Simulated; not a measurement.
Property card for SrO₂

Method: DFT r2SCAN, scalar-relativistic, plane waves, PAW.

Settings: cutoff 500 eV, Γ-centred mesh 10×10×10 on the computed 3-atom cell, Gaussian smearing of 0.02 eV; no spin polarisation.

The structure is relaxed at this level of theory with its symmetry kept. Whether it is the stable form of this composition wasn't checked.

```
Sr O
1.0
    -1.76921    1.76921    3.33612
     1.76921   -1.76921    3.33612
     1.76921    1.76921   -3.33612
Sr O
1 2
Direct
  0.00000 0.00000 0.00000
  0.38846 0.38846 0.00000
  0.61154 0.61154 0.00000
```

| Item | Value |
| --- | --- |
| Space group | I4/mmm (No. 139) |
| Volume per atom | 13.92 Å³ |
| Formation energy from the elements' standard states (uncorrected) | -2.090 eV/atom |
| Generalised Kohn–Sham band gap | 3.48 eV, direct at M |
| Löwdin character of the top 1 eV of the valence band | O 2p 97 % |
| Löwdin character of the lowest 1 eV of the conduction band | O 2p 63 %, O 2s 9 %, unprojected 21 % |
| Electron masses at the edge by Cartesian direction of the standard setting (m_e; degenerate bands sorted by energy; no spin-orbit coupling) | x: 0.45; y: 0.45; z: 1.7 |
| Hole masses at the edge by Cartesian direction of the standard setting (m_e; degenerate bands sorted by energy; no spin-orbit coupling) | x: 17, 2.3; y: 17, 2.3; z: 1.3, 1.3 |
| Bulk modulus | 84 GPa |
| Its pressure derivative | 5.6 |
| Bader charges (e) | Sr (1 in the cell) 1.64, O (2 in the cell) -0.82 |

Timing: 9 of the runs behind this took 7.4 to 49 s of wall time each (median 39 s), on one thread (processor not recorded). For example: r2SCAN fixed-volume relaxation (4 runs), 39 to 41 s each; r2SCAN single point, 40 s; r2SCAN cell relaxation, 49 s. Each time covers all that its run computed. The program was a development build.
